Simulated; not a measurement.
## Barrier of one jump, Mg in SiC

Method: DFT PBE, scalar-relativistic, plane waves, PAW. Run with 420 eV cutoff, 2×2×2 k-mesh, shifted by half a step, Gaussian smearing of 0.02 eV, no spin polarisation.

Host crystal, relaxed:

```yaml
crystal:
  lattice:
    - [0.00000, 2.18986, 2.18986]
    - [2.18986, 0.00000, 2.18986]
    - [2.18986, 2.18986, 0.00000]
  atoms:
    - { symbol: Si, position: [0.25000, 0.25000, 0.25000] }
    - { symbol: C, position: [0.00000, 0.00000, 0.00000] }
```

In a supercell of 32 host sites with charge +2, interstitial Mg hops to an equivalent place, moving 3.10 Å between the relaxed ends. Climbing-image nudged elastic band at fixed cell with images 0 (start) to 6 (end), the path measured over all atoms, converged to 0.05 eV/Å; the order of the saddle wasn't checked, and the small cell leaves errors of about a tenth of an eV.

Supercell rows in host cell vectors: 1 1 1; 1 -3 1; 1 1 -3. Mg was set at (0.750, 0.750, 0.750) of the host cell.

At the relaxed start Mg has 4 C at 1.95 Å, 6 Si at 2.36 Å.

(1) How high is the barrier, and where does the atom pass?

Answers

(1) 2.58 eV at image 4, where Mg has 3 C at 1.93 Å, 3 Si at 2.14 Å.

Cost: 1 run of about 12 core-minutes, on Intel Xeon Platinum 8488C (Sapphire Rapids) (shared hosts).